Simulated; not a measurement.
Bulk crystal (BaTiO₃) after relaxation:

```cif
data_structure
_symmetry_space_group_name_H-M 'P 1'
_symmetry_Int_Tables_number 1
_cell_length_a 3.9699
_cell_length_b 3.9699
_cell_length_c 3.9699
_cell_angle_alpha 90.000
_cell_angle_beta 90.000
_cell_angle_gamma 90.000
_cell_volume 62.56
loop_
_atom_site_label
_atom_site_type_symbol
_atom_site_fract_x
_atom_site_fract_y
_atom_site_fract_z
_atom_site_occupancy
Ba1 Ba 0.50000 0.50000 0.50000 1
Ti1 Ti 0.00000 0.00000 0.00000 1
O1 O 0.50000 0.00000 0.00000 1
O2 O 0.00000 0.50000 0.00000 1
O3 O 0.00000 0.00000 0.50000 1
```

Miller indices refer to the conventional cell of Pm-3m (No. 221), a = 3.970 Å, b = 3.970 Å, c = 3.970 Å, α = 90.00°, β = 90.00°, γ = 90.00°. The bulk's gap is 1.82 eV.

Consider the (100) slab of 6 planes, 9.9 Å thick with 15 Å of vacuum as cut; outer planes TiO2 (top) and BaO (bottom), all atoms relaxed.

Level of theory: DFT PBEsol, scalar-relativistic, plane waves, PAW. Plane waves to 420 eV, a k mesh through Γ of 7×7×1 on the computed 15-atom cell and Gaussian smearing (0.05 eV); no spin polarisation. The cell repeats along c with a dipole correction in the vacuum.

Problem. Estimate the surface energy (mean of both faces).

Solution. 1.06 J/m².

Problem. Predict the gap of the slab on the mesh.

Solution. 0.51 eV.

Problem. Predict the dipole of the slab along +c, per cell.

Solution. -0.32 e·Å.

Problem. The top two planes lie 1.985 Å apart in the bulk. How does relaxation change this?

Solution. The spacing becomes 1.876 Å (-5.5 %), and the top plane rumples by 0.108 Å.

Spin-orbit coupling is left out, which matters for the bands of heavy elements. An odd mesh misses points on the zone edge, so a gap read on it can be too wide. Gaps are read on the k points sampled, so a band crossing between them can be missed.

Wall time of the runs, where recorded: PBEsol single point (2 runs, 5 to 15 atoms), 8.6 to 34 s each on 1 to 2 threads; PBEsol cell relaxation (5 atoms), 26 s on one thread; PBEsol relaxation (15 atoms), 3 min on 2 threads. They ran on Arm Neoverse V1. Launch command of the longest: `dft run input.yaml --threads 2 --pin off --max-ram 5120MiB --backend cpu --events-out ev --progress --plain --runs-dir out`. This isn't a like-for-like benchmark. The hosts were shared, and the program was a development build.
